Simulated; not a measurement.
The system is Hf.

```
Hf
1.0
    -1.80500    1.80500    1.80500
     1.80500   -1.80500    1.80500
     1.80500    1.80500   -1.80500
Hf
1
Direct
  0.00000 0.00000 0.00000
```

This isn't the form of Hf at room conditions, which is hcp.

Base run:

```yaml
Program: an electronic-structure code
Functional: r2SCAN
Potentials_or_basis: all-electron LAPW, scalar-relativistic
Cutoff: 213 eV (chosen from the basis error)
Basis_error_allowed: 0.001 eV/atom
k_mesh: 10 × 10 × 10
Occupations: fermi-dirac, width 0.05 eV
Spin: no spin polarisation
```

Its results: pressure -5.5 GPa.

The run is repeated on the same cell with these changes: functional from r2SCAN to LDA. What comes out?

Pressure -12.6 GPa.

Time and hardware: of two timed runs behind this, the shorter took 6 s of wall time and the longer 7.9 s, on one thread of Arm Neoverse V2. The hosts were shared with other jobs. The program was a development build.
